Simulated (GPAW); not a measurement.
# AlP (F-43m) in GPAW: single point with PBE

Aim: the single point of AlP with PBE.

Everything below comes from runs of GPAW 26.7.0. Logs are shortened: lines on timing, memory, paths and dates and some standing lists are left out, and cuts for length are marked. The log counts tension as positive stress, the text compression.

**Experimental background.**

From a printed reference work, data compilation, for a bulk crystal of AlP at 4.2 K: band gap 2.505 eV (indirect).

How close the calculation comes is told below.

**1. The structure**

Symmetry: F-43m, No. 216, cubic system. The conventional cell has a = 5.451 Å, b = 5.451 Å, c = 5.451 Å, α = 90.00°, β = 90.00°, γ = 90.00°. P (site symmetry -43m) has 4 Al at 2.36 Å as nearest neighbours. Al (site symmetry -43m) is surrounded by 4 P at 2.36 Å.

**2. Single point, PBE**

Contents of run.py:

```python
from ase.io import read
from gpaw import PW
from gpaw.dft import DFT

atoms = read('POSCAR')

dft = DFT(atoms,
          mode=PW(600),
          xc='PBE',
          kpts={'size': (8, 8, 8), 'gamma': True},
          occupations={'name': 'fermi-dirac', 'width': 0.05},
          nbands=11,
          convergence={'density': 1e-05, 'energy': 1e-05},
          maxiter=150,
          txt='gpaw.txt')
print(f'Energy: {dft.calculate_energy():.6f} eV')
print('Forces (eV/A):')
print(dft.calculate_forces().round(4))
print('Stress (eV/A^3):', dft.calculate_stress().round(6))
dft.write_gpw_file('gs.gpw')
```

Contents of POSCAR:

```
AlP
1.0
    0.0000000000      2.7255000000      2.7255000000
    2.7255000000      0.0000000000      2.7255000000
    2.7255000000      2.7255000000      0.0000000000
P Al
1 1
Direct
    0.7500000000      0.7500000000      0.7500000000
    0.0000000000      0.0000000000      0.0000000000
```

Potentials or basis: GPAW PAW data sets (gpaw-data 1.2.1), pw.

Launch:

```bash
> OMP_NUM_THREADS=1 python run.py
```

gpaw.txt:

```text
Diagonalizing LCAO Hamiltonian
Converting LCAO to pw mode

                    P

       Al

Atoms  # Å, Bohr magnetons
|   | symbol |        x |        y |        z |    initial magnetic moments |
|---|--------|----------|----------|----------|-----------------------------|
| 0 |      P | 4.088250 | 4.088250 | 4.088250 | ( 0.0000,  0.0000,  0.0000) |
| 1 |     Al | 0.000000 | 0.000000 | 0.000000 | ( 0.0000,  0.0000,  0.0000) |

Unit cell  # Å
| periodic |        x |        y |        z |  lengths |    angles |
|----------|----------|----------|----------|----------|-----------|
|      yes | 0.000000 | 2.725500 | 2.725500 | 3.854439 | 60.000000 |
|      yes | 2.725500 | 0.000000 | 2.725500 | 3.854439 | 60.000000 |
|      yes | 2.725500 | 2.725500 | 0.000000 | 3.854439 | 60.000000 |

Number of symmetries: 24
Symmetry operations  # r_c * U_cc + t_c -> r_c
|    | kind |            matrix            |
|----|------|------------------------------|
|  0 |  E   |  1, 0, 0,  0, 1, 0,  0, 0, 1 |
|  1 |  σ   |  1, 0, 0,  0, 0, 1,  0, 1, 0 |
|  2 |  σ   |  1, 0,-1,  0, 1,-1,  0, 0,-1 |
|  3 |  C3  |  1, 0,-1,  0, 0,-1,  0, 1,-1 |
|  4 |  C3  |  1,-1, 0,  0,-1, 1,  0,-1, 0 |
|  5 |  σ   |  1,-1, 0,  0,-1, 0,  0,-1, 1 |
|  6 |  σ   |  0, 1, 0,  1, 0, 0,  0, 0, 1 |
|  7 |  C3  |  0, 1, 0,  0, 0, 1,  1, 0, 0 |
|  8 |  C2  |  0, 1,-1,  1, 0,-1,  0, 0,-1 |
|  9 |  S4  |  0, 1,-1,  0, 0,-1,  1, 0,-1 |
| 10 |  C3  |  0, 0, 1,  1, 0, 0,  0, 1, 0 |
| 11 |  σ   |  0, 0, 1,  0, 1, 0,  1, 0, 0 |
| 12 |  S4  |  0, 0,-1,  1, 0,-1,  0, 1,-1 |
| 13 |  C3  |  0, 0,-1,  0, 1,-1,  1, 0,-1 |
| 14 |  S4  |  0,-1, 1,  1,-1, 0,  0,-1, 0 |
| 15 |  C2  |  0,-1, 1,  0,-1, 0,  1,-1, 0 |
| 16 |  C3  |  0,-1, 0,  1,-1, 0,  0,-1, 1 |
| 17 |  S4  |  0,-1, 0,  0,-1, 1,  1,-1, 0 |
| 18 |  S4  | -1, 1, 0, -1, 0, 1, -1, 0, 0 |
| 19 |  C3  | -1, 1, 0, -1, 0, 0, -1, 0, 1 |
| 20 |  C3  | -1, 0, 1, -1, 1, 0, -1, 0, 0 |
| 21 |  S4  | -1, 0, 1, -1, 0, 0, -1, 1, 0 |
| 22 |  σ   | -1, 0, 0, -1, 1, 0, -1, 0, 1 |
| 23 |  C2  | -1, 0, 0, -1, 0, 1, -1, 1, 0 |

BZ-sampling:
  Number of BZ points: 512
  Number of IBZ points: 29

  Monkhorst-Pack size: [8, 8, 8]
  Monkhorst-Pack shift: [0.0625, 0.0625, 0.0625]

K-points  # in reciprocal-cell coordinates
|     |                                coordinates |     weight |
|-----|--------------------------------------------|------------|
|   0 | (  0.00000000,   0.00000000,   0.00000000) | 0.00195312 |
|   1 | (  0.12500000,   0.12500000,   0.00000000) | 0.01171875 |
|   2 | (  0.12500000,   0.12500000,   0.12500000) | 0.01562500 |
|   3 | (  0.25000000,   0.12500000,   0.12500000) | 0.02343750 |
|   4 | (  0.25000000,   0.25000000,   0.00000000) | 0.01171875 |
|   5 | (  0.25000000,   0.25000000,   0.12500000) | 0.04687500 |
|   6 | (  0.25000000,   0.25000000,   0.25000000) | 0.01562500 |
|   7 | (  0.37500000,   0.25000000,  -0.37500000) | 0.04687500 |
|   8 | (  0.37500000,   0.25000000,   0.12500000) | 0.04687500 |
|   9 | (  0.37500000,   0.25000000,   0.25000000) | 0.04687500 |
| ... |                                            |            |
|  28 | (  0.50000000,   0.50000000,   0.50000000) | 0.00781250 |

Plane wave coefficients: 1365
Cutoff: 600.0 eV

Spin-components: 1 (collinear spins)
Bands:           11
Projectors:      10
Spin-degeneracy: 2
Datatype:        complex128

Density:
  Valence electrons: 8.0
  Components: 1
  Grid points: [24 24 24]
  Charge: 0.0  # |e|

Potential:
  Grid points: [24 24 24]

species:
  P:
    name:    Phosphorus
    Z:       15.0
    valence: 5
    core:    10
    charge:  0.0  # [|e|]
    compensation charges:
      type: gauss
      rc: 0.30  # [Å]
      lmax: 2
    cutoffs:
      filter: 1.69  # [Å]
      core: 1.81  # [Å]
    projectors
    | kind |    occ | energy [eV] | rcut [Å] |
    |------|--------|-------------|----------|
    |   3s |  2.000 |     -13.968 |    0.953 |
    |   3p |  3.000 |      -5.506 |    0.953 |
    |    s |        |      13.244 |    0.953 |
    |    p |        |      21.705 |    0.953 |
    |    d |        |       0.000 |    0.953 |

    Using partial waves for P as LCAO basis

  Al:
    name:    Aluminium
    Z:       13.0
    valence: 3
    core:    10
    charge:  0.0  # [|e|]
    compensation charges:
      type: gauss
      rc: 0.34  # [Å]
      lmax: 2
    cutoffs:
      filter: 1.91  # [Å]
      core: 2.36  # [Å]
    projectors
    | kind |    occ | energy [eV] | rcut [Å] |
    |------|--------|-------------|----------|
    |   3s |  2.000 |      -7.753 |    1.085 |
    |   3p |  1.000 |      -2.712 |    1.085 |
    |    s |        |      19.459 |    1.085 |
    |    p |        |      24.499 |    1.085 |
    |    d |        |       0.000 |    1.085 |

    Using partial waves for Al as LCAO basis

Reference energy: -15906.336924  # eV

eigensolver:
  PPCG
  Converge bands: occupied
  niter=2

density mixing:
  MSR1-Mixer
  Pratt-step length: 0.05
  Maximum mixing coefficient: 0.75
  Old densities: 10
  SVD Regularization: 0.005
  Good broyden scale: 1.0
  Trust region scale: 1.0
  Backstep threshold: 4.0
  History deletion threshold: 6.0
  Fourier metric: weight=20.0, sigma=0.015

occupation numbers:
  Fermi-Dirac:
    width: 0.0500  # eV

poisson solver:
  ecut: 4800.0  # eV

xc functional:
  name: PBE with 2 nearest neighbor stencil

convergence criteria:
- Maximum integral of absolute [dens]ity change: 1e-05 electrons / valence electron
- Maximum [total energy] change in last 3 cyles: 1e-05 eV / valence electron
- Maximum integral of absolute [eigenst]ate change: 4e-08 eV^2 / valence electron
maximum number of iterations: 150

SCF iterations
|iter     | |      energy | eigst |  dens |
|---------|-|-------------|-------|-------|
|iter:   1| |  -10.567663 | -0.22 |       |
|iter:   2| |  -10.521377 | -2.33 | -0.78 |
|iter:   3| |  -10.323582 | -1.76 | -0.81 |
|iter:   4| |  -10.325423 | -3.28 | -1.48 |
|iter:   5| |  -10.325779 | -4.36 | -2.04 |
|iter:   6| |  -10.325816 | -5.84 | -2.76 |
|iter:   7| |  -10.325817c| -7.44c| -3.69 |
|iter:   8| |  -10.325817c| -8.63c| -4.20 |
|iter:   9| |  -10.325817c| -9.10c| -5.18c|
SCF steps: 9
Energy contributions relative to reference atoms: (reference = -15906.336924)

Energy contributions:
  Kinetic:          15.286534
  Coulomb:         -13.372192
  Zero:             -0.021568
  External:          0.000000
  Xc:              -12.218591
  Entropy:          -0.000000
  Spinorbit:         0.000000
  ----------------------------
  Free energy:     -10.325817
  Extrapolated:    -10.325817

Forces  # eV/Ang
|        x |        y |        z |
|----------|----------|----------|
|  0.00000 |  0.00000 |  0.00000 |  # P    0
| -0.00000 | -0.00000 | -0.00000 |  # Al   1

Stress tensor  # eV/Ang^3
|         x |         y |         z |
|-----------|-----------|-----------|
| -0.018431 | -0.000000 |  0.000000 |
| -0.000000 | -0.018431 |  0.000000 |
|  0.000000 |  0.000000 | -0.018431 |

Writing to gs.gpw (mode='')

  __  _  _
 | _ |_)|_||  |
 |__||  | ||/\| - 26.7.0

Input parameters:
  mode=PW(ecut=600.0),
  convergence={'density': 1e-05, 'energy': 1e-05},
  kpts=MonkhorstPack(size=(8, 8, 8), gamma=True),
  maxiter=150,
  nbands=11,
  occupations=Occupations(name='fermi-dirac', width=0.05),
  xc=XC(name='PBE')
# Writing to gs.gpw (mode='')
```

It took 11 s on 1 thread of Arm Neoverse V1, shared host; peak memory 0.15 GiB.

What came out:

```
Free energy            : -10.3258 eV
Pressure               : 3.0 GPa
Band gap on the k mesh : 1.57 eV, indirect (least direct gap 3.34 eV)
```

**3. Against experiment**

Step 2. Against the measured gap of AlP, 2.505 eV (indirect; 4.2 K; a printed reference work, data compilation), the calculated 1.57 eV is off by -0.94 eV. The value is that of PBE on a finite k mesh, which can miss the band edges, without temperature or zero-point motion. Semilocal functionals fall short of measured gaps as a rule.
